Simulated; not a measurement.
MnAu: what changed settings do

All trials start from this input:

```yaml
crystal:
  lattice:
    - [3.20775807, 0.0, 0.0]
    - [0.0, 3.20775807, 0.0]
    - [0.0, 0.0, 3.20775807]
  atoms:
    - { symbol: Mn, position: [0.5, 0.5, 0.5], spin: 4.0 }
    - { symbol: Au, position: [0.0, 0.0, 0.0] }
basis:
  ecutwfc: 420
kpoints:
  mp_grid: { grid: [4, 4, 4] }
hamiltonian:
  xc: pbe
scf:
  occupations: { method: gaussian, width: 0.1 }
  lower_state_search: "off"
output:
  forces: true
  stress: true
  eigenvalues: true
  populations: true
magnetization:
  spin_polarized: true
```

Command:

```bash
dft run input.yaml --threads 1 --pin off --max-ram 1331MiB --backend cpu --events-out ev --progress --plain --runs-dir out
```

The run converges in 13 SCF iterations on 10 irreducible k-points: pressure 1.36 GPa, no gap, cell moment 4.34 μB.

These settings were drawn at random to show what each does; none of the numbers is a converged property of the crystal. Each trial's input is given as a difference from the reference's; energies are extrapolated to zero smearing where there is one, and pressure is positive in compression.

Trial 1:

```diff
 crystal:
   atoms:
-    - { symbol: Mn, position: [0.5, 0.5, 0.5], spin: 4.0 }
-    - { symbol: Au, position: [0.0, 0.0, 0.0] }
+    - { symbol: Mn, position: [0.5, 0.5, 0.5], spin: 4.46 }
+    - { symbol: Au, position: [0.0, 0.0, 0.0], spin: 0.17 }
-basis:
-  ecutwfc: 420
+basis: {}
 scf:
-  occupations: { method: gaussian, width: 0.1 }
+  occupations: { method: cold }
+  max_iter: 20
```

The run converges in 17 SCF iterations on 10 irreducible k-points: energy 0.11 meV per atom below the reference, pressure 1.37 GPa, no gap, cell moment 4.35 μB. It warns that the state wasn't tested for a lower one.

Trial 2:

```diff
 crystal:
   atoms:
-    - { symbol: Mn, position: [0.5, 0.5, 0.5], spin: 4.0 }
+    - { symbol: Mn, position: [0.5, 0.5, 0.5] }
-basis:
-  ecutwfc: 420
+basis: {}
 kpoints:
-  mp_grid: { grid: [4, 4, 4] }
+  mp_grid: { grid: [1, 4, 4] }
 hamiltonian:
-  xc: pbe
+  xc: pbesol
 scf:
-  occupations: { method: gaussian, width: 0.1 }
-  lower_state_search: "off"
+  occupations: { method: cold, width: 0.013 }
 output:
-  populations: true
 magnetization:
+  initial_magnetization: 4.0
```

The run converges in 13 SCF iterations on 6 irreducible k-points: pressure -6.82 GPa, no gap, cell moment 4.87 μB. It warns that an atom started with the most moment that its open shells hold, not with the one typed; that the state wasn't tested for a lower one; that the mesh lowers the symmetry.

Trial 3:

```diff
 crystal:
   atoms:
-    - { symbol: Mn, position: [0.5, 0.5, 0.5], spin: 4.0 }
-    - { symbol: Au, position: [0.0, 0.0, 0.0] }
+    - { symbol: Mn, position: [0.5, 0.5, 0.5], spin: 4.46 }
+    - { symbol: Au, position: [0.0, 0.0, 0.0], spin: 0.17 }
 basis:
-  ecutwfc: 420
+  ecutwfc: 430
 kpoints:
-  mp_grid: { grid: [4, 4, 4] }
+  mp_grid: { grid: [4, 3, 5] }
 scf:
+  max_iter: 30
+  convergence: { dr2_threshold: "1e-10 eV" }
```

The run converges in 17 SCF iterations on 18 irreducible k-points: energy 70.6 meV per atom above the reference, pressure 0.40 GPa, no gap, cell moment 4.03 μB. It warns that the mesh lowers the symmetry.

Trial 4:

```diff
 crystal:
   atoms:
-    - { symbol: Mn, position: [0.5, 0.5, 0.5], spin: 4.0 }
-    - { symbol: Au, position: [0.0, 0.0, 0.0] }
+    - { symbol: Mn, position: [0.5, 0.5, 0.5], spin: 4.46 }
+    - { symbol: Au, position: [0.0, 0.0, 0.0], spin: 0.17 }
 hamiltonian:
-  xc: pbe
+  xc: pbesol
 scf:
+  max_iter: 51
+md:
+  n_steps: 4
+  timestep: 1.0
+  ensemble: nvt_langevin
```

The program refuses the input:

```text
Error: invalid value for `md.temperature`: is required — the nvt_* ensembles, npt_langevin and the maxwell_boltzmann velocity draw need a target temperature in K
```

Next try, with these keys changed back:

```diff
-md:
-  n_steps: 4
-  timestep: 1.0
-  ensemble: nvt_langevin
```

The run converges in 16 SCF iterations on 10 irreducible k-points: pressure -5.21 GPa, no gap, cell moment 4.34 μB.

Trial 5:

```diff
 crystal:
   atoms:
-    - { symbol: Mn, position: [0.5, 0.5, 0.5], spin: 4.0 }
-    - { symbol: Au, position: [0.0, 0.0, 0.0] }
+    - { symbol: Mn, position: [0.5, 0.5, 0.5], spin: 4.46 }
+    - { symbol: Au, position: [0.0, 0.0, 0.0], spin: 0.17 }
 hamiltonian:
-  xc: pbe
+  xc: blyp
 scf:
+  max_iter: 30
+  convergence: { dr2_threshold: "1e-8 eV" }
```

The run converges in 19 SCF iterations on 10 irreducible k-points: pressure 7.68 GPa, no gap, cell moment 4.22 μB. It warns that the SCF threshold is loose for the stress.

Trial 6:

```diff
 crystal:
   atoms:
-    - { symbol: Mn, position: [0.5, 0.5, 0.5], spin: 4.0 }
+    - { symbol: Mn, position: [0.5, 0.5, 0.5] }
 kpoints:
-  mp_grid: { grid: [4, 4, 4] }
+  mp_grid: { kspacing: 0.45 }
 scf:
-  lower_state_search: "off"
-magnetization:
-  spin_polarized: true
```

The run converges in 7 SCF iterations on 10 irreducible k-points: energy 851 meV per atom above the reference, pressure -17.70 GPa, no gap.

Trial 7:

```diff
 crystal:
   atoms:
-    - { symbol: Mn, position: [0.5, 0.5, 0.5], spin: 4.0 }
-    - { symbol: Au, position: [0.0, 0.0, 0.0] }
+    - { symbol: Mn, position: [0.5, 0.5, 0.5], spin: 4.46 }
+    - { symbol: Au, position: [0.0, 0.0, 0.0], spin: 0.17 }
 hamiltonian:
-  xc: pbe
+  xc: pw92
+  hubbard: { sites: [{ species: Au, l: d, u: 8.9, j: 0.69 }] }
```

The run converges in 15 SCF iterations on 10 irreducible k-points: pressure -4.98 GPa, no gap, cell moment 4.33 μB. It warns that the count of filled bands differs between k-points. Under a U the state reached may not be the lowest.

Trial 8:

```diff
 crystal:
   atoms:
-    - { symbol: Mn, position: [0.5, 0.5, 0.5], spin: 4.0 }
-    - { symbol: Au, position: [0.0, 0.0, 0.0] }
+    - { symbol: Mn, position: [0.5, 0.5, 0.5], spin: 4.46 }
+    - { symbol: Au, position: [0.0, 0.0, 0.0], spin: 0.17 }
 basis:
-  ecutwfc: 420
+  ecutwfc: 190
 kpoints:
-  mp_grid: { grid: [4, 4, 4] }
+  mp_grid: { grid: [2, 2, 2], shift: [0.5, 0.5, 0] }
 hamiltonian:
-  xc: pbe
+  xc: r2scan
+  hubbard: { sites: [{ species: Mn, l: d, u_eff: 4.5 }] }
 scf:
+  eigensolver: { mixed_precision: false }
+  max_iter: 96
```

The run converges in 13 SCF iterations on 2 irreducible k-points: pressure 24.88 GPa (unreliable at so low a cutoff), gap on the sampled k-points 2.64 eV (the reference is a metal, so it comes from the sampling or the changed settings), cell moment 5.00 μB. It warns that the cutoff lies under the recommended one, 500 eV for these potentials; that the count of filled bands differs between k-points; that the state wasn't tested for a lower one; that the mesh lowers the symmetry.

Trial 9:

```diff
 crystal:
   atoms:
-    - { symbol: Mn, position: [0.5, 0.5, 0.5], spin: 4.0 }
-    - { symbol: Au, position: [0.0, 0.0, 0.0] }
+    - { symbol: Mn, position: [0.5, 0.5, 0.5], spin: 4.46 }
+    - { symbol: Au, position: [0.0, 0.0, 0.0], spin: 0.17 }
 basis:
-  ecutwfc: 420
+  ecutwfc: 220
+  ecutrho_ratio: 3
+  precision: f64
 scf:
-  occupations: { method: gaussian, width: 0.1 }
+  occupations: { method: methfessel_paxton, width: 0.014 }
```

The run converges in 18 SCF iterations on 10 irreducible k-points: energy 4.52 eV per atom above the reference, pressure 10.56 GPa (unreliable at so low a cutoff), no gap, cell moment 4.34 μB. It warns that the cutoff lies under the recommended one, 420 eV for these potentials; that the state wasn't tested for a lower one.

Trial 10:

```diff
 crystal:
   atoms:
-    - { symbol: Mn, position: [0.5, 0.5, 0.5], spin: 4.0 }
-    - { symbol: Au, position: [0.0, 0.0, 0.0] }
+    - { symbol: Mn, position: [0.5, 0.5, 0.5], spin: 4.46 }
+    - { symbol: Au, position: [0.0, 0.0, 0.0], spin: 0.17 }
 kpoints:
-  mp_grid: { grid: [4, 4, 4] }
+  mp_grid: { grid: [4, 4, 4], shift: [0.5, 0.5, 0] }
```

The run converges in 17 SCF iterations on 9 irreducible k-points: energy 101 meV per atom above the reference, pressure 0.22 GPa, no gap, cell moment 3.92 μB. It warns that the mesh lowers the symmetry.

Time and hardware: 11 of the runs behind this (inputs of 2 atoms) took 2.9 to 7.6 s of wall time each (median 5.2 s), on one thread (processor not recorded). For example: PBEsol single point (2 runs), 4.6 to 5.1 s each; PBE single point (6 runs), 2.9 to 7.6 s each; r2SCAN+U single point, 5.8 s; BLYP single point, 6.5 s. Each time covers all that its run computed. The program was a development build.
